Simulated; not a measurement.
**CaH2Pd: what symmetry allows forces and stress to be**

```
CELL_PARAMETERS angstrom
3.73065 0.00000 0.00000
0.00000 3.73065 0.00000
0.00000 0.00000 3.45239
ATOMIC_POSITIONS crystal
Ca 0.50000 0.50000 0.50000
H 0.54021 0.00000 0.00000
H 0.00000 0.50000 0.00000
Pd 0.00000 0.00000 0.00000
```

All numbers below come from DFT PBEsol, scalar-relativistic, plane waves, PAW.

Settings: cutoff 420 eV, Γ-centred mesh 10×10×10 on the computed 4-atom cell, Gaussian smearing of 0.10 eV; no spin polarisation.

This distorted cell has space group Pmm2, with 4 operations.

Q: Without a calculation: in which directions can each atom feel a force?

A: A force must be left unchanged by every operation that keeps its atom in place, so it lies in the space that those operations leave fixed. Atoms that the group maps onto each other feel forces of one size.
| atom | site symmetry | operations at the site | equivalent to atom | allowed force (Cartesian) |
| --- | --- | --- | --- | --- |
| Ca1 | mm2 | 4 | 1 | along (1.00, 0.00, 0.00) |
| H2 | mm2 | 4 | 2 | along (1.00, 0.00, 0.00) |
| H3 | mm2 | 4 | 3 | along (1.00, 0.00, 0.00) |
| Pd4 | mm2 | 4 | 4 | along (1.00, 0.00, 0.00) |

That leaves 4 independent force components of 12, tied by 1 condition that the forces sum to zero, so 3 remain. A relaxation in this cell that keeps the symmetry moves the atoms in these directions alone.

Q: And the stress tensor?

A: It must be invariant under the point group, which leaves 3 independent components: yz, xz, xy vanish.

Q: Do the computed values obey this?

A: Yes. Forces (eV/Å):
```
Ca1  0.085  0.000  0.000
H2  -0.716  0.000  0.000
H3   0.079  0.000  0.000
Pd4  0.552  0.000  0.000
```

Stress (GPa, compression positive, xx yy zz yz xz xy): -1.38 -3.16 -0.80 0.00 0.00 0.00. The program imposes the same operations on density, forces and stress, so this confirms the analysis and is no independent test of the calculation.

Run time: the PBEsol single point behind this (4 atoms in its input) took 7.6 s (wall time) on one thread (processor not recorded). The program was a development build.
